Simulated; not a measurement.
Crystal: ScGa3.

```
Ga Sc
1.0
     4.09500    0.00000    0.00000
     0.00000    4.09500    0.00000
     0.00000    0.00000    4.09500
Ga Sc
3 1
Direct
  0.50000 0.50000 0.00000
  0.50000 0.00000 0.50000
  0.00000 0.50000 0.50000
  0.00000 0.00000 0.00000
```

Base run:

```yaml
Program: an electronic-structure code
Functional: PBE
Potentials_or_basis: built-in PAW
Cutoff: "420 eV (not typed: the program's choice for these potentials)"
k_mesh: 7 × 7 × 7
Occupations: gaussian, width 0.012 eV
Spin: no spin polarisation
```

Its results: band gap on the k mesh none (metal or under the smearing width); pressure 1.2 GPa.

Question: The run is repeated on the same cell with these changes: functional from PBE to r2SCAN; cutoff from 420 eV (not typed: the program's choice for these potentials) to 500 eV (not typed: the program's choice for these potentials); occupations from gaussian, width 0.012 eV to fermi-dirac, width 0.05 eV. What comes out?

Answer: Band gap on the k mesh none (metal or under the smearing width); pressure -1.3 GPa.

Caveats: the PAW data sets come from PBE, with cores solved anew for the run's functional, which leaves a small shift of forces and pressure (some runs).

Wall times with 4 atoms in the input: PBE single point, 8 s; r2SCAN band structure, 22 s. They ran on 2 threads of Intel Xeon at 2.5 GHz (Skylake/Cascade Lake). Each time covers all that its run computed. The hosts were shared with other jobs. The program was a development build.
